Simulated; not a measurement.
NbIr₃, DFT, PBE, all-electron PAW with datasets made for the crystal, scalar-relativistic, run on 1 thread of Arm Neoverse V1 on a shared host.

The geometry is COD entry 1538111, unchecked; take it as a test cell.

Command: `dft run input.yaml --threads 1 --pin off --max-ram 3072MiB --backend cpu --events-out ev --progress --plain --runs-dir out`

```yaml
crystal:
  lattice:
    - [3.89, 0.0, 0.0]
    - [0.0, 3.89, 0.0]
    - [0.0, 0.0, 3.89]
  atoms:
    - { symbol: Nb, position: [0.0, 0.0, 0.0] }
    - { symbol: Ir, position: [0.0, 0.5, 0.5] }
    - { symbol: Ir, position: [0.5, 0.0, 0.5] }
    - { symbol: Ir, position: [0.5, 0.5, 0.0] }
kpoints:
  mp_grid: { grid: [9, 9, 9] }
  band_path:
    path:
      - [0.0, 0.0, 0.0]
      - [0.0, 0.5, 0.0]
      - [0.5, 0.5, 0.0]
      - [0.0, 0.0, 0.0]
      - [0.5, 0.5, 0.5]
      - [0.0, 0.5, 0.0]
      - [0.5, 0.5, 0.5]
      - [0.5, 0.5, 0.0]
    npoints: 8
scf:
  occupations: { method: fermi_dirac, width: 0.03 }
hamiltonian:
  xc: pbe
  pseudopotentials: { kind: all_electron, datasets: crystal }
output:
  forces: true
  stress: true
  eigenvalues: true
  efg: { contact_densities: true }
```

(1) How large is the problem that the program sets up?

(2) Estimate the wall time.

(3) And the same cell and mesh by full-potential LAPW, asked for forces, stress, eigenvalues, populations, dos and the same band path, on the same hardware?

(4) And the same cell and mesh by PAW with the default files, asked for forces, stress, eigenvalues, efg, populations, bader, dos, write_density, write_potential, elf and the same band path, on the same hardware?

Results:

(1) 35 irreducible k-points, 587 plane waves at Γ, 41 bands.

(2) 43 s of wall time for 11 SCF iterations. Times on shared machines scatter by tens of per cent.

(3) 2.8 min.

(4) 33 s.
